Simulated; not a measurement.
MnBr₂ (P-3m1); compressed by 5 % along z at fixed volume; spin–orbit coupling, moments along [001].

```yaml
crystal:
  lattice:
    - [3.91924, 0.00000, 0.00000]
    - [-1.95962, 3.39416, 0.00000]
    - [0.00000, 0.00000, 5.88050]
  atoms:
    - { symbol: Mn, position: [0.00000, 0.00000, 0.00000] }
    - { symbol: Br, position: [0.33333, 0.66667, 0.25000] }
    - { symbol: Br, position: [0.66667, 0.33333, 0.75000] }
```

The geometry is a structure as deposited in COD (the entry's cell lengths or inner coordinates differ somewhat from later room-temperature determinations), strained as stated, held fixed and not relaxed.

Settings: PBE, 7×7×4 k mesh, Fermi–Dirac smearing of 0.025 eV. PAW means the program on its default frozen-core files. Site moments are integrated in spheres about the atoms. Start moments (μB): Mn1 4.4.

Iteration by iteration:

| iteration | Harris–Foulkes energy less the last (meV) | density residual (eV) | ∫|m| (μB) |
| --- | --- | --- | --- |
| 1 | -13541.475 | 2.1e+02 | 0.7456 |
| 2 | -3059.946 | 1.4e+01 | 4.8198 |
| 3 | -295.462 | 3.3e+00 | 4.9978 |
| 4 | 420.140 | 4.3e-01 | 4.9969 |
| 5 | 216.567 | 2.4e-01 | 4.9974 |
| 6 | -12.943 | 8.8e-02 | 4.9979 |
| 7 | 2.228 | 2.1e-02 | 4.9980 |
| 8 | 0.912 | 3.6e-03 | 4.9980 |
| 9 | 0.221 | 1.0e-04 | 4.9980 |
| 10 | 0.026 | 1.0e-05 | 4.9980 |
| 11 | 0.004 | 1.7e-06 | 4.9980 |
| 12 | 0.000 | 5.7e-08 | 4.9980 |
| 13 | 0.000 | 2.9e-08 | 4.9980 |
| 14 | 0.000 | 1.2e-09 | 4.9980 |
| 15 | 0.000 | 1.2e-10 | 4.9980 |

Site moments (μB): Mn1 (0.00, 0.00, 4.43); Br2 (0.00, 0.00, 0.11); Br3 (0.00, 0.00, 0.11). Cell moment 5.00 μB.

The runs typed with the search for lower states off end where their start leads. None of this fixes the real material's magnetic order: only patterns that fit the cell were computed, at zero temperature, with a functional that can overstate moments.

The run behind this (3 atoms in its input) took 17 s of wall time on 2 threads of AMD EPYC 7R43 (Zen 3), with a peak memory of 0.61 GiB. The command was `dft run input.yaml --threads 2 --pin off --max-ram 6144MiB --backend cpu --events-out ev --progress --plain --runs-dir out`. The host was shared, and the program was a development build.
